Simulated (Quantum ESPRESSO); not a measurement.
## PdPt under changes of volume

One of the cells (15.117 Å³/atom); the others are scaled copies at fixed shape and fractional positions:

```
CELL_PARAMETERS angstrom
1.38340 0.79871 4.56037
-1.38340 0.79871 4.56037
0.00000 -1.59741 4.56037
ATOMIC_POSITIONS crystal
Pt 0.50000 0.50000 0.50000
Pd 0.00000 0.00000 0.00000
```

The cell comes from a database or a generator and needn't be the stable form of this composition.

| Item | Value |
| --- | --- |
| Program | Quantum ESPRESSO 7.5 |
| Functional | PBEsol |
| Potentials or basis | GBRV 1.5 PBEsol |
| Cutoff | 612 eV |
| Density cutoff | 4898 eV |
| k mesh | 11 × 11 × 11 |
| Occupations | fermi-dirac, width 0.05 eV |
| Spin | no spin polarisation |

```csv
volume (Å³/atom),energy over the lowest point (meV/atom),pressure (GPa)
14.210,16.68,10.0
14.512,?,?
14.814,0.00,-1.4
15.117,6.45,-6.0
15.419,21.20,-10.1
15.721,43.11,-13.6
16.024,71.25,-16.7
```

Q: What does the run at 14.512 Å³/atom give?

A: Energy over the lowest point 2.96 meV/atom; pressure 4.0 GPa.

Worked out: A Birch-Murnaghan fit of order 3 (a polynomial in V^(-2/3)) to the other rows has its minimum at 14.75 Å³/atom with B0 = V·E''(V) = 251 GPa and B' = 5.7 at fixed shape and positions, which overstates the stiffness. It gives 2.92 meV/atom at 14.512 Å³/atom, against the run's 2.96, and -dE/dV = 4.3 GPa, against 4.0.

Energies are extrapolated to zero smearing.

Run times: 7 timed runs behind this (PBEsol single point; inputs of 2 atoms) took 31 to 37 s of wall time each (median 35 s), on 2 MPI ranks of Intel Xeon 6975P-C (Granite Rapids). Launch command: `OMP_NUM_THREADS=1 mpirun -n 2 pw.x -nk 2 -in pw.in > pw.out`. The hosts were shared, so the times are rough.
